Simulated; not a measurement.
How far is PAW off for CuH?

```
CELL_PARAMETERS angstrom
2.89300 0.00000 0.00000
-1.44650 2.50541 0.00000
0.00000 0.00000 4.61400
ATOMIC_POSITIONS crystal
Cu 0.33333 0.66667 0.00000
Cu 0.66667 0.33333 0.50000
H 0.33333 0.66667 0.38500
H 0.66667 0.33333 0.88500
```

Atoms are numbered in the order listed.

The cell comes from COD entry 9008866, which wasn't checked; take it as a given geometry.

Methods: DFT, PBE, PAW with the program's default frozen-core files, scalar-relativistic; DFT, PBE, all-electron LAPW, scalar-relativistic.

For PAW: a Γ-centred 14×14×8 k mesh, Fermi–Dirac smearing of 0.08 eV, cutoff 420 eV, no spin polarisation. LAPW targets a basis error of 1 meV/atom. The runs share mesh, smearing and spin set-up. Plane-wave (PAW) pressures include the program's estimate of the Pulay term.

Stress and pressure are positive in compression.

Levels count from the top of the valence band.

PAW results:

```csv
quantity,PAW
pressure (GPa),-3.17
stress xx (GPa),-3.07
stress zz (GPa),-3.36
"force on Cu1, z (eV/Å)",0.045
"force on H3, z (eV/Å)",-0.045
band gap (eV),0.557
highest filled level at A (eV),-2.511
lowest empty level at A (eV),6.182
highest filled level at L (eV),-1.998
lowest empty level at L (eV),1.470
highest filled level at Γ (eV),-2.356
lowest empty level at Γ (eV),0.557
```

Problem. What does full-potential LAPW give for the same quantities?

Solution. 
```csv
quantity,LAPW
pressure (GPa),-3.13
stress xx (GPa),-3.03
stress zz (GPa),-3.32
"force on Cu1, z (eV/Å)",0.045
"force on H3, z (eV/Å)",-0.045
band gap (eV),0.557
highest filled level at A (eV),-2.509
lowest empty level at A (eV),6.179
highest filled level at L (eV),-1.996
lowest empty level at L (eV),1.469
highest filled level at Γ (eV),-2.354
lowest empty level at Γ (eV),0.557
```

Of two timed runs behind this (inputs of 4 atoms), the shorter took 48 s of wall time and the longer 69 s, on one thread (processor not recorded). The program was a development build.
